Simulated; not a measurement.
The system is ZrO2.

```xyz
12
Lattice="5.1487 0.0000 0.0000 0.0000 5.2023 0.0000 -0.8478 0.0000 5.2552" Properties=species:S:1:pos:R:3 pbc="T T T"
Zr    0.8210    2.3946    3.7259
Zr    3.0560    4.9958    4.1568
Zr    3.4799    2.8077    1.5293
Zr    1.2449    0.2065    1.0983
O    -0.3601    0.8766    4.4474
O     4.2372    3.4777    3.4353
O     4.6611    4.3257    0.8077
O     0.0637    1.7246    1.8199
O     1.4816    3.8710    5.1459
O     2.3954    1.2699    2.7369
O     2.8193    1.3313    0.1093
O     1.9055    3.9324    2.5183
```

A run of the program on this cell left the log below. Logs are shortened: lines on timing, memory, paths and dates and some standing lists are left out, and cuts for length are marked.

```text
Warning: RAYON_NUM_THREADS=2 ignored (pool sized by the plan → 2); use --threads N
scf.n_extra_bands = 30 over 48 filled bands (N_el = 96.0): the run solves 78 bands
Engine: dft, x86_64-unknown-linux-gnu
Pseudopotentials: kind: paw
Pseudopotential: Zr, paw, valence charge 12, recommended cutoff 420 eV (normal), Zr.paw
Pseudopotential: O, paw, valence charge 6, recommended cutoff 420 eV (normal), O.paw
Functional definition: PBEsol
  exchange = pbesol_x
[... 60 lines left out ...]
  atom  10  O     -0.03600990    -0.10075837     0.02775208
  atom  11  O     -0.03600990     0.10075837     0.02775208
  atom  12  O      0.03600990     0.10075837    -0.02775208
  max |Σ_I F_I| component: 2.78e-17 eV/Å
--- Stress (GPa, compression-positive) ---
       -1.926017       0.000000      -0.706108
        0.000000      -1.393700       0.000000
       -0.706108       0.000000      -2.065977
  P = ⅓ Tr σ = -1.7952 GPa (-17.952 kbar)
--- Band table (eV; the first three rows and the last of 39) ---
  k-point 0: bands = ["-37.0083", "-36.9450", "-36.9365", "-36.9364", "-15.7136", "-15.6525", "-15.6430", "-15.2917", "-15.2103", "-15.1554", "-15.0932", "-15.0601", "-15.0239", "-14.9853", "-14.9457", "-14.8664", "-7.1638", "-6.1628", "-5.9957", "-5.9032", "-5.3297", "-5.2470", "-5.0303", "-4.9243", "5.2881", "5.2887", "5.7781", "5.9034", "5.9263", "6.2680", "7.1390", "7.3052", "7.5636", "7.7602", "7.8213", "7.8684", "8.4803", "8.5249", "8.5762", "8.6185", "8.7339", "9.1858", "9.2787", "9.5582", "9.7884", "9.8849", "10.1724", "10.3862", "14.3516", "14.7131", "14.9908", "15.2635", "15.3541", "15.7524", "15.8502", "16.1705", "16.2205", "16.7305", "16.7552", "16.9045", "17.1292", "17.3473", "17.7173", "18.4296", "18.4557", "18.7792", "19.5419", "19.7156", "20.1566", "22.2808", "22.5434", "22.6616", "23.4838", "23.6806", "24.6063", "24.7420", "25.0046", "25.1889"]
  k-point 1: bands = ["-37.0022", "-36.9504", "-36.9371", "-36.9366", "-15.6760", "-15.6163", "-15.5840", "-15.3360", "-15.2694", "-15.1211", "-15.0878", "-15.0838", "-15.0282", "-14.9837", "-14.9549", "-14.9292", "-7.0024", "-6.1152", "-5.9785", "-5.8795", "-5.3860", "-5.3125", "-5.1191", "-4.9683", "5.3851", "5.4797", "5.8641", "6.0128", "6.1749", "6.4037", "7.0034", "7.2585", "7.3841", "7.6500", "7.8145", "7.9954", "8.1465", "8.3956", "8.4711", "8.7497", "8.8391", "8.9928", "9.1935", "9.5563", "9.6970", "9.8400", "10.0492", "10.2294", "14.4039", "14.7216", "14.7991", "15.2376", "15.5835", "15.7551", "16.0495", "16.1291", "16.3731", "16.5039", "16.9199", "17.1678", "17.2997", "17.5096", "17.7228", "18.4006", "18.4304", "18.8547", "19.3309", "19.7578", "20.0527", "21.3881", "22.7259", "22.9812", "23.7164", "23.7499", "24.4186", "25.0184", "25.2381", "25.3365"]
  k-point 2: bands = ["-36.9860", "-36.9661", "-36.9373", "-36.9370", "-15.5701", "-15.5278", "-15.4636", "-15.4111", "-15.3793", "-15.2016", "-15.0721", "-15.0629", "-15.0510", "-15.0232", "-14.9802", "-14.9746", "-6.5885", "-6.1116", "-6.0045", "-5.9386", "-5.4095", "-5.3022", "-5.2981", "-5.1166", "5.6595", "5.8957", "6.0271", "6.2422", "6.6912", "6.7079", "6.8503", "6.9005", "7.0022", "7.6145", "7.6592", "7.7716", "7.9114", "8.2552", "8.3007", "8.7465", "8.7830", "8.9995", "9.0656", "9.4926", "9.6628", "9.7287", "9.8608", "9.9825", "14.5196", "14.6573", "14.8149", "14.9830", "15.7870", "15.8066", "16.2641", "16.3107", "16.3901", "16.4281", "17.0307", "17.2351", "17.7931", "17.8475", "18.0599", "18.3345", "18.3942", "18.8401", "19.1602", "19.7365", "19.9186", "20.2089", "22.9905", "23.3903", "23.6480", "24.1439", "24.2565", "24.7949", "25.4543", "25.6828"]
  k-point 38: bands = ["-36.9755", "-36.9651", "-36.9445", "-36.9410", "-15.6477", "-15.6132", "-15.5415", "-15.4730", "-15.2666", "-15.1629", "-15.0922", "-15.0544", "-15.0009", "-14.9815", "-14.9500", "-14.9273", "-6.5014", "-6.2654", "-6.0141", "-5.9615", "-5.4088", "-5.3700", "-5.1179", "-5.0972", "5.8500", "6.0078", "6.2207", "6.2447", "6.3862", "6.6236", "6.7824", "6.8193", "7.2322", "7.5895", "7.7362", "8.0348", "8.0943", "8.1703", "8.5199", "8.7554", "8.8209", "9.0896", "9.1725", "9.1863", "9.4495", "9.5101", "9.6241", "9.7421", "14.4825", "14.6106", "14.8828", "15.1216", "15.5891", "15.6364", "15.7817", "15.9121", "16.1595", "16.3732", "16.9391", "17.2049", "17.5276", "17.6104", "18.2546", "18.7442", "18.9360", "19.1830", "19.5086", "19.7425", "20.4939", "21.0971", "21.4467", "21.8436", "23.1263", "23.3825", "24.0669", "24.4392", "26.1207", "26.3205"]
```

Question: What input gives this log?

Answer: Band structure with PBEsol, no spin polarisation. The files as run (others can give the same):

input.yaml
```yaml
crystal:
  lattice:
    - [5.1487, 0.0, 0.0]
    - [0.0, 5.2023, 0.0]
    - [-0.8477618041, 0.0, 5.2551587544]
  atoms:
    - { symbol: Zr, position: [0.2762, 0.4603, 0.709] }
    - { symbol: Zr, position: [0.7238, 0.9603, 0.791] }
    - { symbol: Zr, position: [0.7238, 0.5397, 0.291] }
    - { symbol: Zr, position: [0.2762, 0.0397, 0.209] }
    - { symbol: O, position: [0.0694, 0.1685, 0.8463] }
    - { symbol: O, position: [0.9306, 0.6685, 0.6537] }
    - { symbol: O, position: [0.9306, 0.8315, 0.1537] }
    - { symbol: O, position: [0.0694, 0.3315, 0.3463] }
    - { symbol: O, position: [0.449, 0.7441, 0.9792] }
    - { symbol: O, position: [0.551, 0.2441, 0.5208] }
    - { symbol: O, position: [0.551, 0.2559, 0.0208] }
    - { symbol: O, position: [0.449, 0.7559, 0.4792] }
hamiltonian:
  xc: pbesol
  pseudopotentials: { kind: paw }
kpoints:
  mp_grid: { grid: [5, 5, 5] }
  band_path:
    path:
      - [[0.0, 0.0, 0.0], [0.0, 0.0, 0.5], [-0.433986103, 0.0, 0.5714582014], [-0.5, 0.0, 0.5], [-0.5, 0.5, 0.5], [-0.566013897, 0.5, 0.4285417986], [-0.5, 0.5, 0.0], [-0.5, 0.0, 0.0], [-0.566013897, 0.0, 0.4285417986]]
      - [[-0.433986103, 0.5, 0.5714582014], [0.0, 0.5, 0.5], [0.0, 0.5, 0.0]]
      - [[0.0, 0.0, 0.5], [0.0, 0.5, 0.5]]
    npoints: 10
scf:
  occupations: { method: fermi_dirac, width: 0.05 }
  n_extra_bands: 30
output:
  forces: true
  stress: true
  eigenvalues: true
  fatbands: true
  write_density: true
  write_potential: true
  elf: true
  volumetric_format: npy
```

Potentials or basis: built-in PAW.
Launch:
```console
$ dft run input.yaml --threads 2 --pin off --max-ram 5120MiB --backend cpu --events-out ev --progress --plain --runs-dir out
```

Caveat: the pressure holds a Pulay correction of +0.7 GPa for the finite cutoff; the PAW data sets come from PBE, with cores solved anew for the run's functional, which leaves a small shift of forces and pressure.

The PBEsol band structure behind this (12 atoms in its input) took 25 s (wall time) on 2 threads of Intel Xeon 6975P-C (Granite Rapids), with a peak memory of 1.1 GiB. The host was shared with other jobs. The program was a development build.
